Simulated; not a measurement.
YRh: pressure against volume per atom

All results are calculated. Periodic Kohn-Sham DFT of a crystal at fixed atoms; pressure and stress are positive in compression; the energy is the free energy less that of spherical unpolarised free atoms; site moments are those in the method's own spheres, positive along +z.

Cell of the first row (space group Pm-3m, No. 221):
```
cell vectors (Å)
   3.3374     0.0000     0.0000
   0.0000     3.3374     0.0000
   0.0000     0.0000     3.3374
atoms (fractions of the cell vectors)
Y   0.50000  0.50000  0.50000
Rh  0.00000  0.00000  0.00000
```

Settings of every row: method all-electron PAW; functional PBEsol; relativity scalar; k mesh 11x11x11; filling fermi-dirac; smearing width 0.05 eV; nucleus gaussian.

Atom start moment: 0 on all atoms.

| row | volume per atom (Å³) | pressure (GPa) |
| --- | --- | --- |
| 1 | 18.587 | 5.429 |
| 2 | 18.983 | 2.508 |
| 3 | 19.378 | ? |
| 4 | 19.576 | -1.314 |
| 5 | 19.774 | -2.455 |
| 6 | 19.971 | -3.535 |
| 7 | 20.169 | -4.559 |
| 8 | 20.565 | -6.446 |
| 9 | 20.96 | -8.137 |

Question: what pressure should row 3 give?

Worked fit of pressure. Take u = (V_r/V)^(2/3) − 1 with V_r = 19.873 Å³ an atom, which is twice the finite (Eulerian) strain; such expansions in the strain, on which the Birch-Murnaghan equation of state is built, carry the rest volume and the bulk modulus. The shown rows have u = 0.04561, 0.03102, 0.01009, 0.00333, -0.00327, -0.00981, -0.02256, -0.03488. Least squares give pressure = −3.0049 + 162.912 × u + 465.62 × u² + 369 × u³ GPa; a parabola predicts inner rows, each left out in turn, worse (root mean square 0.006 against 0.0021 GPa). The rows lie off it by 0.000, 0.000, -0.001, 0.002, -0.002, 0.000, 0.001, -0.001. The pressure vanishes at u = 0.0176, or V = 19.36 Å³ an atom, and there the bulk modulus at fixed shape and fractions is B = −V dP/dV = (2/3)(1 + u) dP/du = 122 GPa. The withheld row has u = 0.01696, so the fit gives −3.0049 + 162.912 × (0.01696) + 465.62 × (0.01696)² + 369 × (0.01696)³ = -0.106 GPa.

The calculation gave -0.109 GPa. The fit lies 0.003 GPa (2.8 % of the value, 0.022 % of the column's range) above it; its largest miss of a shown row is 0.002 GPa.

Cost: 9 timed runs behind this (inputs of 2 atoms) took 7.3 to 9.8 s of wall time each (median 7.8 s), on one thread of Arm Neoverse V2 or Intel Xeon 6975P-C (Granite Rapids). Launch command: `dft run input.yaml --threads 1 --pin off --max-ram 3072MiB --backend cpu --events-out ev --progress --plain --runs-dir out`. The hosts were shared, so the times are rough. The program was a development build.
